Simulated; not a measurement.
Pb:

```
Pb
1.0
     3.48000    0.00000    0.00000
    -1.74000    3.01377    0.00000
     0.00000    0.00000    5.59000
Pb
2
Direct
  0.66667 0.33333 0.75000
  0.33333 0.66667 0.25000
```

This isn't the form of Pb at room conditions, which is fcc.

Base run:

* Program: an electronic-structure code
* Functional: LDA
* Potentials or basis: all-electron LAPW, scalar-relativistic
* Cutoff: 161 eV
* Density cutoff: 645 eV
* Basis error allowed: 0.001 eV/atom
* k mesh: 9 × 9 × 5
* Occupations: fermi-dirac, width 0.05 eV
* Spin: no spin polarisation

Its results: pressure -0.6 GPa.

Task: After a change of settings the same cell gave: pressure 2.9 GPa. Which change was it?
A. functional from LDA to r2SCAN
B. functional from LDA to PBEsol; k mesh from 9 × 9 × 5 to 7 × 7 × 4
C. functional from LDA to PBEsol; potentials or basis from all-electron LAPW, scalar-relativistic to all-electron LAPW, inner shells corrected to Dirac's equation
D. functional from LDA to PBEsol; potentials or basis from all-electron LAPW, scalar-relativistic to all-electron PAW datasets made for the crystal

Result: A.

Not every run made on this cell is shown here.

Wall time of the runs with 2 atoms in the input: PBEsol single point, 11 s; PBEsol band structure (4 runs), 8.7 to 18 s each; LDA band structure, 17 s; r2SCAN band structure, 21 s. They ran on one thread of various AMD EPYC and Arm Neoverse processors. Each time covers all that its run computed. The hosts were shared with other jobs. The program was a development build.
